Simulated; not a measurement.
## Br-79 NMR of the central transition in CaH12Br2O6

Cell: a Materials Project structure (computed, not necessarily an observed phase), taken as it stands.

Space group P321 (No. 150); a = 8.1493, c = 4.0754 Å, γ = 120.00°.

```csv
site,Wyckoff,site symmetry,x,y,z
Ca,1a,32.,0.0000,0.0000,0.0000
H2,6g,1,0.0988,0.4227,0.0906
H8,6g,1,0.1101,0.7746,0.5177
Br,2d,3..,0.3333,0.6667,0.4105
O16,3e,.2.,0.6994,0.6994,0.0000
O19,3f,.2.,0.2063,0.2063,0.5000
```

One atom of each set is listed.

Level of theory: DFT, r2SCAN, plane waves and PAW, scalar-relativistic, 500 eV cutoff, Γ-centred 3×3×5 k-points, Fermi–Dirac smearing 0.02 eV.

Br-79 has I = 3/2 and Q = 308.7 mb (Pyykkö 2018); at 16.4 T its Larmor frequency is ν₀ = 175.5 MHz. Only the quadrupole interaction is simulated: positions count from each site's isotropic chemical shift, and shift anisotropy, dipolar and J coupling are left out.

Simulated pattern of one Br site (static powder, Gaussian broadening 70 kHz):

```tsv
offset (kHz)	height
-1163.4	0
-1103.4	26
-1043.3	100
-983.2	75
-923.1	53
-863.0	44
-802.9	39
-742.8	36
-682.7	33
-622.6	32
-562.6	30
-502.5	29
-442.4	28
-382.3	28
-322.2	27
-262.1	27
-202.0	27
-141.9	26
-81.9	26
-21.8	25
38.3	21
98.4	21
158.5	22
218.6	24
278.7	25
338.8	28
398.9	31
458.9	37
519.0	53
579.1	71
639.2	19
699.3	0
```

Task: Which |C_Q| and η does the pattern imply?

Result: The pattern spans 1658 kHz before broadening and its centre of gravity is at -318 kHz, which fixes P_Q; the places of the horns and steps fix η. That gives P_Q = 47.3 MHz, |C_Q| = 47.3 MHz and η = 0.00. The sign of C_Q can't be read from the pattern.

An axis of threefold or higher order runs through Br, so V_zz lies along it and η is zero.

The largest force is 0.6 eV/Å, so the atoms aren't at the calculated equilibrium and relaxing them would move these values.

Hardware: 1 thread of Arm Neoverse V1 (aarch64; 8 cores open to the job, memory cap 2.5 GiB, no GPU), a shared host with a load of 0.8 a core. Wall time 51 s, CPU time 51 s, peak memory 0.88 GiB.
